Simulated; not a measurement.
**YSi2Ir2 (I4/mmm)**

All numbers below come from DFT PBE, scalar-relativistic, plane waves, PAW.

Plane waves to 420 eV, a k mesh through Γ of 12×12×12 on the computed 5-atom cell and Gaussian smearing (0.10 eV); no spin polarisation.

The structure is relaxed at this level of theory with its symmetry kept. Whether it is the stable form of this composition wasn't checked.

It takes space group I4/mmm (No. 139, tetragonal). The conventional cell has a = 4.078 Å, b = 4.078 Å, c = 9.987 Å, α = 90.00°, β = 90.00°, γ = 90.00°. Y (site symmetry 4/mmm) is surrounded by 8 Si at 3.13 Å and 8 Ir at 3.22 Å. Si (site symmetry 4mm) is surrounded by 4 Ir at 2.41 Å and 1 Si at 2.43 Å. Ir (site symmetry -4m2) has 4 Si at 2.41 Å as nearest neighbours.

| Item | Value |
| --- | --- |
| Volume per atom | 16.61 Å³ |
| Formation energy from the elements' standard states (uncorrected) | -1.082 eV/atom |
| Kohn–Sham band gap | none (metal) |
| Density of states at the Fermi level | 2.21 states/eV per cell |
| Löwdin character within 0.5 eV of the Fermi level | Ir 5d 35 %, Y 4d 32 %, Si 3p 20 %, unprojected 7 % |
| Bulk modulus | 174 GPa |
| Its pressure derivative | 4.9 |
| Bader charges (e) | Y (1 in the cell) 1.71, Si (2 in the cell) 0.61, Ir (2 in the cell) -1.46 |

Spin-orbit coupling is left out, which matters for the bands of heavy elements.

Cost: 12 of the runs behind this needed 1.4 s to 2.4 min of wall time each (median 58 s), on 1 to 2 threads of Arm Neoverse V1 (where recorded). For example: PBE fixed-volume relaxation (7 runs), 50 to 63 s each on one thread; PBE single point, 2.4 min on one thread. The times give a sense of scale, and aren't a controlled comparison. Some hosts were shared, so the times are rough. The program was a development build.
